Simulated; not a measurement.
# AgPt: distorted cells

Method: DFT PBE, scalar-relativistic, plane waves, PAW.

Cutoff 420 eV; k points 18×18×18 on the computed 2-atom cell (Γ-centred); Gaussian smearing, width 0.10 eV; no spin polarisation.

Reference cell:

```yaml
crystal:
  lattice:
    - [1.39767, 0.80695, 4.74650]
    - [-1.39767, 0.80695, 4.74650]
    - [0.00000, -1.61389, 4.74650]
  atoms:
    - { symbol: Ag, position: [0.00000, 0.00000, 0.00000] }
    - { symbol: Pt, position: [0.50000, 0.50000, 0.50000] }
```

Each variant moves atoms of this cell by the vectors given, if any (Å), and then applies a symmetric strain (tensor components, Cartesian axes). The reference cell isn't relaxed at this level. Energies are per atom at zero smearing, counted from the lowest variant. Pressure is positive in compression.

1. strain (xx yy zz yz xz xy, %) 1.07 1.07 -4.93 0.00 0.00 0.00
2. strain (xx yy zz yz xz xy, %) -4.84 -4.84 4.16 0.00 0.00 0.00
3. strain (xx yy zz yz xz xy, %) 3.08 3.08 1.58 0.00 0.00 0.00

```tsv
variant	ΔE (meV/atom)	P (GPa)	largest force (eV/Å)	gap on mesh (eV)	space group
1	?	?	?	?	?
2	102.7	20.59	0.00	0	R-3m
3	0.0	-7.76	0.00	0	R-3m
```

Task: Give the withheld rows.

Result:
| variant | ΔE (meV/atom) | P (GPa) | largest force (eV/Å) | gap on mesh (eV) | space group |
| --- | --- | --- | --- | --- | --- |
| 1 | 18.1 | 9.70 | 0.00 | 0 | R-3m |

Spin-orbit coupling is left out, which matters for the bands of heavy elements.

Time and hardware: 3 timed runs behind this (PBE single point; inputs of 2 atoms) needed 39 to 61 s of wall time each, on one thread (processor not recorded). Launch command: `dft run input.yaml --threads 1 --pin off --max-ram 1331MiB --backend cpu --events-out ev --progress --plain --runs-dir out`. The program was a development build.
